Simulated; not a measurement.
# HgS: structure and electronic properties

The task here is to estimate one member of a computed series from the others.

Method: DFT PBE, scalar-relativistic, plane waves, PAW.

## Starting point

It takes space group Fm-3m (No. 225, cubic). The conventional cell has a = 5.582 Å, b = 5.582 Å, c = 5.582 Å, α = 90.00°, β = 90.00°, γ = 90.00°. Hg (site symmetry m-3m) has 6 S at 2.79 Å as nearest neighbours. Around S (site symmetry m-3m) lie 6 Hg at 2.79 Å.

Structure file:

```
CELL_PARAMETERS angstrom
0.00000 2.79076 2.79076
2.79076 0.00000 2.79076
2.79076 2.79076 0.00000
ATOMIC_POSITIONS crystal
Hg 0.00000 0.00000 0.00000
S 0.50000 0.50000 0.50000
```

The structure comes from the Materials Project (structure only).

The first run:

(A quick probe on a coarse mesh, which set the mesh and smearing, is not shown.)

Input file input.yaml:

```yaml
crystal:
  lattice:
    - [0.0, 2.790765, 2.790765]
    - [2.790765, 0.0, 2.790765]
    - [2.790765, 2.790765, 0.0]
  atoms:
    - { symbol: Hg, position: [0.0, 0.0, 0.0] }
    - { symbol: S, position: [0.5, 0.5, 0.5] }
basis:
  ecutwfc: 420
kpoints:
  mp_grid: { grid: [14, 14, 14] }
hamiltonian:
  xc: pbe
scf:
  occupations: { method: gaussian, width: 0.1 }
output:
  forces: true
  stress: true
  eigenvalues: true
  write_density: true
  write_potential: true
  elf: true
  volumetric_format: npy
relax:
  adjacent_minimum: "off"
  f_tol: 0.005
  max_steps: 80
  cell: { stress_tol: 0.05 }
```

Launch:

```
> dft run input.yaml --threads 1 --pin off --max-ram 2560MiB --backend cpu --events-out ev --progress --plain --runs-dir out
```

Among the steps run: Relaxing cell and atoms; Point at V/V0 = 0.97; Volume × 1.03; The cell scaled to 0.94 of its volume; Volume × 1.06; Point at V/V0 = 0.91; The cell scaled to 1.10 of its volume; Volume × 0.88.

One of the session's tables, all rows but one given; the rest of the session is left out.

It belongs to the step «Fit of the equation of state». 

```
volume (Å³/atom)  energy above the lowest point (meV/atom)  pressure (GPa)
          18.982                                      83.0           11.73
          19.629                                      43.5            7.95
          20.277                                      18.0            4.79
          20.924                                       4.2            2.18
          21.571                                       0.0            0.00
          22.218                                         ?               ?
          22.865                                      14.4           -3.34
          23.728                                      37.0           -4.96
```

Q: Estimate the row for volume (Å³/atom) = 22.218 from the others.

Worked estimate for «energy above the lowest point (meV/atom)». A straight line through the neighbours (21.571, 0.0) and (22.865, 14.4) gives 0.0 + (14.4 − 0.0) × (22.218 − 21.571) / (22.865 − 21.571) = 7.2; a parabola fitted to 4 rows on both sides gives 4.0.

**Answer.** energy above the lowest point (meV/atom): 3.9; pressure (GPa): -1.82. In «energy above the lowest point (meV/atom)» the line misses by +3.3 and the parabola by +0.1.

Timing: 11 of the runs behind this (inputs of 2 atoms) needed 0.68 to 14 s of wall time each (median 2.4 s), on one thread of Intel Xeon 6975P-C (Granite Rapids). Of these: PBE single point (8 runs), 0.68 to 2.4 s each; PBE cell relaxation, 9.4 s. Each time covers all that its run computed. The hosts were shared, and the program was a development build.
